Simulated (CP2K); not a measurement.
**TiRh under changes of volume**

One of the cells (15.116 Å³/atom); the others are scaled copies at fixed shape and fractional positions:

```
Rh Ti
1.0
     3.11520    0.00000    0.00000
     0.00000    3.11520    0.00000
     0.00000    0.00000    3.11520
Rh Ti
1 1
Direct
  0.00000 0.00000 0.00000
  0.50000 0.50000 0.50000
```

The cell comes from a database or a generator and needn't be the stable form of this composition.

```yaml
Program: CP2K 2026.2
Functional: PBE
Potentials_or_basis: POTENTIAL_UZH Rh GTH-PBE-q17, Ti GTH-PBE-q12; TZVP-MOLOPT-PBE-GTH basis
Density_cutoff: 6123 eV
k_mesh: 9 × 9 × 9
Occupations: fermi-dirac, width 0.05 eV
Spin: no spin polarisation
```

| volume (Å³/atom) | energy over the lowest point (meV/atom) | pressure (GPa) |
| --- | --- | --- |
| 14.209 | 34.81 | 13.2 |
| 14.511 | 14.66 | 8.2 |
| 14.813 | ? | ? |
| 15.116 | 0.00 | -0.2 |
| 15.418 | 4.09 | -3.7 |
| 15.720 | 14.27 | -6.9 |
| 16.023 | 30.16 | -9.8 |

Question: What does the run at 14.813 Å³/atom give?

Answer: Energy over the lowest point 3.35 meV/atom; pressure 3.8 GPa.

Worked out: A Birch-Murnaghan fit of order 3 (a polynomial in V^(-2/3)) to the other rows has its minimum at 15.10 Å³/atom with B0 = V·E''(V) = 190 GPa and B' = 4.8. It gives 3.35 meV/atom at 14.813 Å³/atom, against the run's 3.35, and -dE/dV = 3.8 GPa, against 3.8.

Energies are extrapolated to zero smearing.

Caveats: the basis of atomic orbitals isn't converged, which shifts pressures, moduli and gaps.

Time and hardware: 7 timed runs behind this (PBE single point; inputs of 2 atoms) took 2.5 to 4.5 min of wall time each (median 3.3 min), on one thread of Intel Xeon at 2.7 GHz. Launch command: `OMP_NUM_THREADS=1 cp2k.psmp -i tirh_eos.inp -o tirh_eos.out`. The hosts were shared with other jobs.
